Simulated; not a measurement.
**BiTe3: the effect of functional**

BiTe3:

```xyz
4
Lattice="2.1584 1.2462 8.2915 -2.1584 1.2462 8.2915 0.0000 -2.4923 8.2915" Properties=species:S:1:pos:R:3 pbc="T T T"
Bi    0.0000    0.0000   15.1097
Te    0.0000    0.0000    4.8461
Te    0.0000    0.0000    0.5652
Te    0.0000    0.0000   19.3157
```

The cell comes from a database or a generator and needn't be the stable form of this composition.

Alike in all runs:

* Program: an electronic-structure code
* Task: band structure
* Potentials or basis: all-electron LAPW, scalar-relativistic
* Basis error allowed: 0.002 eV/atom
* k mesh: 7 × 7 × 7
* Occupations: fermi-dirac, width 0.05 eV
* Spin: no spin polarisation

| functional | cutoff | pressure (GPa) | largest force (eV/Å) |
| --- | --- | --- | --- |
| PBEsol | 170 eV (chosen from the basis error) | -2.5 | 0.08 |
| LDA | 171 eV (chosen from the basis error) | ? | ? |
| r2SCAN | 170 eV (chosen from the basis error) | -0.7 | 0.21 |

What does the run with functional LDA give?

Pressure -3.5 GPa; largest force 0.12 eV/Å.

Runs at the PBE level aren't shown here.

Wall times with 4 atoms in the input: LDA band structure, 37 s; PBEsol band structure, 38 s; r2SCAN band structure, 38 s. They ran on 2 threads of AMD EPYC 7R43 (Zen 3). Each time covers all that its run computed. The hosts were shared with other jobs. The program was a development build.
